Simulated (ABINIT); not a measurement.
**MnAu in ABINIT: convergence with pawecutdg**

Input of the first run (pawecutdg 26 Ha); the others differ in this setting and in those tied to it:

File run.abi:

```
pp_dirpath "./"
pseudos "Au.GGA_PBE-JTH.xml, Mn.GGA_PBE-JTH.xml"

acell 3.188725 3.188725 3.309863 Angstrom
rprim
     1.0000000000     0.0000000000     0.0000000000
     0.0000000000     1.0000000000     0.0000000000
     0.0000000000     0.0000000000     1.0000000000
ntypat 2
znucl 79 25
natom 2
typat 1 2
xcart
     0.0000000000     0.0000000000     0.0000000000
     1.5943625000     1.5943625000     1.6549315000 Angstrom

ecut 26.0
pawecutdg 26.0
pawxcdev 0

kptopt 1
ngkpt 5 5 5
nshiftk 1
shiftk 0.0 0.0 0.0

ixc 11

nband 18
occopt 4
tsmear 0.05 eV

nsppol 2
spinat
     0.0000000000     0.0000000000     0.0000000000
     0.0000000000     0.0000000000     4.0000000000

nstep 100
tolvrs 1.0e-9

iomode 3
prtwf 0
prtden 0
prteig 0
prtebands 0
prtvol 2
```

Potentials or basis: JTH PAW PBE v2.0.

Run with:

```bash
$ abinit run.abi > log 2>&1
```

The cell comes from a database or a generator and needn't be the stable form of this composition.

Hardware: 1 thread of Arm Neoverse V1, on a shared host.

```
pawecutdg  energy less the tightest run (meV/atom)  pressure (GPa)  SCF cycles  CPU time (s)  peak memory (GiB)
    26 Ha                                    -0.09           -2.77          21            55               0.14
     31.2                                    -0.02           -2.70          21            56               0.14
       39                                     0.03           -2.75          21            56               0.15
     46.8                                     0.06           -2.75          21            56               0.15
     57.2                                     0.04           -2.75          21            58               0.16
     70.2                                     0.02           -2.75          23            61               0.17
     85.8                                     0.00           -2.75          23            62                0.2
```

Against the tightest run, the energy stays within 1 meV/atom from 26 Ha on; the pressure stays within 0.1 GPa from 26 Ha on. The tightest run that finished is the yardstick and may itself not be fully converged.

Caveat, for the tightest run too: the k mesh is coarse (spacing up to 0.39 Å⁻¹), so the values aren't converged. Spin-orbit coupling is left out, which matters for the levels of Au.
